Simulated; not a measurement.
# Cs₃ZnCl₅: Electric field gradients

The cell is a Materials Project structure (computed, not necessarily an observed phase).

```xyz
18
Lattice="-4.6317 4.6317 7.2519 4.6317 -4.6317 7.2519 4.6317 4.6317 -7.2519" Properties=species:S:1:pos:R:3 pbc="T T T"
Cs    6.1462    1.5144    0.0000
Cs    1.5144    3.1173    0.0000
Cs    0.0000    0.0000    3.6259
Cs   -1.5144    3.1173    7.2519
Cs    0.0000    0.0000   10.8778
Cs    3.1173    1.5144    7.2519
Zn    0.0000    4.6317    3.6259
Zn    4.6317    0.0000    3.6259
Cl   -1.2935    5.9252    4.9606
Cl    1.2935    3.3382    4.9606
Cl    5.9252   -1.2935    2.2912
Cl    0.0000    0.0000    0.0000
Cl    3.3382   -1.2935    4.9606
Cl    1.2935    5.9252    2.2912
Cl    5.9252    1.2935    4.9606
Cl    3.3382    1.2935    2.2912
Cl   -1.2935    3.3382    2.2912
Cl    0.0000    0.0000    7.2519
```

Sites (sets of like atoms) are named by element and the number of their first atom in this list.

Level of theory: DFT, r2SCAN, plane waves and PAW, scalar-relativistic, 500 eV cutoff, Γ-centred 4×4×4 k-points, Fermi–Dirac smearing 0.02 eV.

C_Q = eQV_zz/h, which is 24.18 MHz for Q = 1 b and V_zz = 10²¹ V/m²; η = (V_xx − V_yy)/V_zz.

¹³³Cs: I = 7/2, Q = -3.430 mb; ⁶⁷Zn: I = 5/2, Q = 122.0 mb; ³⁵Cl: I = 3/2, Q = -81.12 mb. Nuclear quadrupole moments: year-2017 set (Pyykkö).

```
site   atoms (order as listed)           first shell  V_zz (10²¹ V/m²)     η  C_Q (MHz)
 Cs1                1, 2, 4, 6   8 Cl at 3.45–3.63 Å             -6.28  0.08      0.521
 Cs3                      3, 5  10 Cl at 3.63–3.82 Å             -3.73  0.00      0.309
  Zn                      7, 8        4 Cl at 2.26 Å             -0.47  0.00      -1.38
 Cl9  9, 10, 11, 13, 14, 15, …        1 Zn at 2.26 Å              9.93  0.05      -19.5
Cl12                    12, 18   6 Cs at 3.47–3.63 Å              0.47  0.00     -0.917
```

An axis of threefold or higher order runs through Cs3, Zn and Cl12, so V_zz lies along it and η is zero. At Cl9 V_zz points along its bond to Zn (within 1°).

Without spin–orbit coupling (the program notes it for Cs) the gradients can shift by some per cent, and by up to a factor of two, as the program warns. With these PAW files V_zz is typically within 2 to 3 % of all-electron values, but misses above 10 % occur on Zn.

Cost: the run behind this (18 atoms in its input) took 3.5 min on one thread of AMD EPYC 7R43 (Zen 3). The command was `dft run input.yaml --threads 1 --pin off --max-ram 2560MiB --backend cpu --events-out ev --progress --plain --runs-dir out`. The host was shared, and the program was a development build.
